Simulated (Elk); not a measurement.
**Band structure of SnSb**

```
Sn Sb
1.0
     0.00000    3.06931    3.06931
     3.06931    0.00000    3.06931
     3.06931    3.06931    0.00000
Sn Sb
1 1
Direct
  0.50000 0.50000 0.50000
  0.00000 0.00000 0.00000
```

Atoms are numbered in the order listed.

The cell is the one relaxed in the Materials Project (mp-10635), not relaxed further here; entries there can be hypothetical.

Spin–orbit coupling is left out, though it moves levels of the heavy atoms by tenths of an eV or more.

All numbers below come from DFT, PBE, all-electron APW+lo, Dirac cores, scalar-relativistic bands in Elk 11.2.3 with local patches.

The runs use a Γ-centred 9×9×9 k mesh, Fermi–Dirac smearing of 0.0272 eV, R·Kmax = 8 on the mean sphere radius, lmax = 10, no spin polarisation; no run of a second program bears this one out, and levels, gaps and moments can depend on Elk's basis and start.

Points in fractions of the reciprocal vectors of this cell: Γ (0, 0, 0), X (0.5, 0, 0.5), U (0.625, 0.25, 0.625), K (0.375, 0.375, 0.75), L (0.5, 0.5, 0.5), W (0.5, 0.25, 0.75). The path joins them by straight lines in the order Γ–X–U–K–Γ–L–W–X; legs that retrace an earlier one aren't tabulated. Energies are in eV from the Fermi level.

List the levels at K between -5 and 5 eV.

-4.63, -2.27, -1.65, 4.44, 4.53.

List the levels at Γ between -5 and 5 eV.

-2.41, -0.76 (×3), 4.59 (×3).

List the levels at X between -5 and 5 eV.

-2.85 (×2), 2.59.

What is the band gap?

none: with an odd electron count and no spin polarisation the bands can't all be full, a metal in this set-up (spin order or a larger cell could open a gap).

Cost: the Elk run behind this (2 atoms in its input) needed 63 s on one thread (processor not recorded).
